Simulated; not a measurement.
YCo4B:

```xyz
6
Lattice="4.9923 0.0000 0.0000 -2.4962 4.3235 0.0000 0.0000 0.0000 3.5046" Properties=species:S:1:pos:R:3 pbc="T T T"
Y     2.4962    1.4412    0.0000
Co    0.0000    2.8823    0.0000
Co    0.0000    1.3637    1.7523
Co   -1.3152    3.6417    1.7523
Co    1.3152    3.6417    1.7523
B     0.0000    0.0000    0.0000
```

The cell comes from a database or a generator and needn't be the stable form of this composition.

| Property | Result |
| --- | --- |
| Program | unnamed code |
| Task | single point |
| Functional | PBE |
| Potentials or basis | built-in PAW |
| Cutoff | 420 eV (not typed: the program's choice for these potentials) |
| k mesh | 6 × 6 × 8 |
| Occupations | fermi-dirac, width 0.05 eV |
| Spin | collinear spin, ferromagnetic start |
| Starting moments | [0.0, 2.0, 2.0, 2.0, 2.0, 0.0] μB |

On this cell: pressure -1.0 GPa; largest force 0.010 eV/Å; net moment 4.20 μB per cell; site moments Y -0.13; Co +1.54, +1.03; B -0.03 μB; band gap on the k mesh none (metal or under the smearing width).

The same run follows on a disturbed copy (atoms moved at random, drawn with an rms of 0.05 Å):

```
Y Co B
1.0
     4.99235    0.00000    0.00000
    -2.49617    4.32350    0.00000
     0.00000    0.00000    3.50456
Y Co B
1 4 1
Direct
  0.66081 0.32951 0.01087
  0.32423 0.65687 0.99844
  0.16365 0.31969 0.51272
  0.16354 0.84628 0.49053
  0.68256 0.83880 0.48685
  0.98565 0.98745 0.99871
```

What changes?

The energy (extrapolated to zero smearing) moves by +7.3 meV/atom; pressure -0.8 GPa; largest force 0.551 eV/Å; net moment 4.18 μB per cell; site moments Y -0.13; Co +1.53, +1.11, +1.04, +0.92; B -0.03 μB; band gap on the k mesh none (metal or under the smearing width).

Forces in eV/Å, atoms in the order of the input:
```
Y    0.150 -0.023 -0.187
Co   0.055  0.238 -0.003
Co  -0.196 -0.383 -0.344
Co  -0.282 -0.127  0.269
Co   0.186  0.170  0.339
B    0.088  0.125 -0.073
```

Stress tensor (GPa, compression positive):
```
-0.77 -0.31  0.02
-0.31 -0.43  0.97
 0.02  0.97 -1.22
```

Of two timed runs behind this (PBE single point; inputs of 6 atoms), the shorter needed 20 s of wall time and the longer 79 s, on 2 threads of Intel Xeon Platinum 8488C (Sapphire Rapids). Launch command: `dft run input.yaml --threads 2 --pin off --max-ram 5120MiB --backend cpu --events-out ev --progress --plain --runs-dir out`. The hosts were shared with other jobs. The program was a development build.
